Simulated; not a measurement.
**Sn₂Pt: strain energy, fitted**

Sn₂Pt, Fm-3m, a = 6.553 Å. The structure is a COD entry; whether it is the stable form wasn't checked. The program: PBE, PAW, 420 eV, Γ-centred 8×8×6 mesh on 6 atoms, Gaussian smearing 0.10 eV; no spin polarisation. Series: biaxial strain in the a-b plane, c and atoms relaxed; x is the strain in per cent. The axes a, b, c are those of the computed cell (4.634, 4.634, 6.553 Å), along [1 1 0], [-1 1 0], [0 0 1] of the cell named above. y is the free energy over the unstrained cell, V0 = 23.455 Å³/atom.

| x (%) | y (meV/atom) |
| --- | --- |
| -4.5 | 41.70 |
| -3.0 | 16.82 |
| -1.5 | 2.97 |
| 0.0 | 0.00 |
| 1.5 | 5.74 |
| 3.0 | ? |
| 4.5 | 38.23 |

Problem. Fit y = c2 x² + c3 x³ to the other rows, turn c2 into a modulus, and predict the missing energy.

Solution. Least squares on the rows shown. y = 1.9595 x² − 0.016409 x³. In eV per unit strain² c2 is 19.59; M is the biaxial modulus (E = M V0 ε²): 19.59 × 160.2 / (23.455) = 134 GPa. The unstrained cell keeps some stress along the strain, worth a slope of 0.95 meV/atom per %, which the form leaves out. With a term in x⁴ added, the coefficient of x² becomes 1.748, 11 % less, which shows how far this figure hangs on the form. At x = 3.0 the fit asked for gives 17.19 meV/atom. The run gave 19.00 meV/atom, so the fit is 1.81 meV/atom too low, within twice the rms miss on the fitted rows (1.10 meV/atom).

Spin–orbit coupling is left out, which can shift energies with elements as heavy as these.

Wall-clock times with 6 atoms in the input, where recorded: PBE single point, 19 s; PBE cell relaxation (6 runs), 37 to 51 s each. They ran on one thread (processor not recorded). Launch command of the longest: `dft run input.yaml --threads 1 --pin off --max-ram 1331MiB --backend cpu --events-out ev --progress --plain --runs-dir out`. This isn't a like-for-like benchmark. The program was a development build.
